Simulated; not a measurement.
**CaZnSiH₂O₅ — ¹⁷O NMR of the central transition**

Cell: a COD entry, its atoms then relaxed with PBE in this cell.

Space group Cc (No. 9); a = 5.1310, b = 15.9280, c = 5.4220 Å, β = 103.39°.

| site | Wyckoff | site symmetry | x | y | z |
| --- | --- | --- | --- | --- | --- |
| Ca | 4a | 1 | 0.8457 | 0.9282 | 0.1385 |
| Zn | 4a | 1 | 0.4974 | 0.7499 | 0.9971 |
| Si | 4a | 1 | 0.5080 | 0.8624 | 0.5177 |
| H7 | 4a | 1 | 0.1441 | 0.0833 | 0.2157 |
| H9 | 4a | 1 | 0.3171 | 0.0126 | 0.3913 |
| O11 | 4a | 1 | 0.6274 | 0.8415 | 0.8181 |
| O13 | 4a | 1 | 0.5983 | 0.9553 | 0.4419 |
| O15 | 4a | 1 | 0.1372 | 0.0422 | 0.3534 |
| O17 | 4a | 1 | 0.6326 | 0.7922 | 0.3464 |
| O19 | 4a | 1 | 0.1783 | 0.1430 | 0.9517 |

One atom of each set is listed; the run and its k-mesh use a cell of 20 atoms with edges of 8.37, 8.37, 5.42 Å.

Level of theory: DFT, PBE, plane waves and PAW, scalar-relativistic, 420 eV cutoff, Γ-centred 5×5×4 k-points, Fermi–Dirac smearing 0.02 eV.

¹⁷O has I = 5/2 and Q = -25.58 mb (Pyykkö 2018); at 28.2 T its Larmor frequency is ν₀ = 162.8 MHz. Only the quadrupole interaction is simulated: positions count from each site's isotropic chemical shift, and J coupling is left out, as are shift anisotropy and dipolar coupling, which fast spinning averages.

Simulated pattern of one O site (fast magic-angle spinning, Gaussian broadening 0.2 kHz):

```tsv
offset (kHz)	height
-5.519	0
-5.331	1
-5.143	7
-4.956	10
-4.768	16
-4.580	20
-4.393	21
-4.205	22
-4.017	23
-3.830	24
-3.642	26
-3.454	28
-3.267	30
-3.079	36
-2.891	65
-2.704	100
-2.516	90
-2.328	91
-2.141	84
-1.953	64
-1.765	55
-1.578	48
-1.390	44
-1.202	40
-1.015	38
-0.827	35
-0.639	33
-0.452	32
-0.264	30
-0.076	21
0.111	3
0.299	0
```

Q: Which |C_Q| and η does the pattern imply?

A: The pattern spans 5.21 kHz before broadening and its centre of gravity is at -2.31 kHz, which fixes P_Q; the places of the horns and steps fix η. That gives P_Q = 7.91 MHz, |C_Q| = 7.15 MHz and η = 0.82, the values that the calculation gives site O15 (2 H at 1.00–1.01 Å, angle 106°; also 2 Ca at 2.43–2.47 Å). The other sites have |C_Q| = 3.63, 2.81, 4.36, 2.91 MHz. The sign of C_Q can't be read from the pattern.

Run time: the run behind this (20 atoms in its input) took 2.3 min on 4 threads of Intel Xeon Platinum 8259CL (Skylake/Cascade Lake). The command was `dft run input.yaml --threads 4 --pin off --max-ram 8192MiB --backend cpu --events-out ev --progress --plain --runs-dir out`. The host was shared, so the time is rough. The program was a development build.
